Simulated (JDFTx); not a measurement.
**ScS under changes of volume**

One of the cells (17.233 Å³/atom); the others are scaled copies at fixed shape and fractional positions:

```
Sc S
1.0
     0.00000    2.58300    2.58300
     2.58300    0.00000    2.58300
     2.58300    2.58300    0.00000
Sc S
1 1
Direct
  0.50000 0.50000 0.50000
  0.00000 0.00000 0.00000
```

| Quantity | Value |
| --- | --- |
| Program | JDFTx 1.7.0 (patched build) |
| Functional | PBE |
| Potentials or basis | PseudoDojo-SR-PBE-0.5-standard |
| Cutoff | 1061 eV |
| Density cutoff | 4245 eV |
| k mesh | 9 × 9 × 9 |
| Occupations | fermi-dirac, width 0.05 eV |
| Spin | no spin polarisation |

```csv
volume (Å³/atom),energy over the lowest point (meV/atom),pressure (GPa)
16.199,48.21,11.0
16.544,27.79,8.1
16.889,13.33,5.4
17.233,4.24,3.1
17.578,0.00,0.9
17.923,?,?
18.267,4.21,-2.8
```

Q: What does the run at 17.923 Å³/atom give?

A: Energy over the lowest point 0.13 meV/atom; pressure -1.0 GPa.

Worked out: A Birch-Murnaghan fit of order 3 (a polynomial in V^(-2/3)) to the other rows has its minimum at 17.74 Å³/atom with B0 = V·E''(V) = 100 GPa and B' = 4.2. It gives 0.13 meV/atom at 17.923 Å³/atom, against the run's 0.13, and -dE/dV = -1.0 GPa, against -1.0.

Energies are extrapolated to zero smearing.

Run times: 7 timed runs behind this (PBE equation of state; inputs of 2 atoms) took 47 to 52 s of wall time each (median 49 s), on one thread of Arm Neoverse V2. Launch command: `jdftx -c 1 -i ScS.in -o ScS.out`. The hosts were shared with other jobs.
